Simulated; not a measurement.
AgI, DFT, PBE, all-electron LAPW, scalar-relativistic, run on 1 thread of Intel(R) Xeon(R) 6975P-C (Granite Rapids) on a shared host.

The cell is COD entry 1509387, as deposited and not checked against the literature; nothing was relaxed. The listed cell was then made from it by scaling, straining or moving an atom.

Command: `dft run input.yaml --threads 1 --pin off --max-ram 4096MiB --backend cpu --events-out ev --progress --plain --runs-dir out`

```yaml
crystal:
  lattice:
    - [4.58, -0.0229, -0.0229]
    - [-0.0229, 4.58, -0.0229]
    - [-0.03, -0.03, 6.0]
  atoms:
    - { symbol: Ag, position: [0.0, 0.0, 0.0] }
    - { symbol: Ag, position: [0.5, 0.5, 0.0] }
    - { symbol: I, position: [0.5, 0.0, 0.3] }
    - { symbol: I, position: [0.0, 0.5, 0.7] }
kpoints:
  mp_grid: { grid: [5, 5, 4] }
  band_path:
    path:
      - [0.0, 0.0, 0.0]
      - [-0.5, 0.5, 0.0]
      - [-0.5, 0.5, 0.5]
      - [0.0, 0.0, 0.5]
      - [0.0, 0.0, 0.0]
      - [-0.5, 0.0, 0.5]
      - [0.0, 0.0, 0.0]
      - [-0.5, 0.0, 0.0]
    npoints: 5
scf:
  occupations: { method: fermi_dirac, width: 0.01 }
hamiltonian:
  xc: pbe
  pseudopotentials: { kind: all_electron, lapw: { basis_error: 0.001 } }
output:
  forces: true
  stress: true
  eigenvalues: true
```

Q: How large is the problem that the program sets up?

A: 33 irreducible k-points, 1009 plane waves at Γ, 53 bands.

Q: About how long does it take, and how much memory does it use?

A: 27 s of wall time for 9 SCF iterations, with a peak of 0.55 GiB. Times on shared machines scatter by tens of per cent.
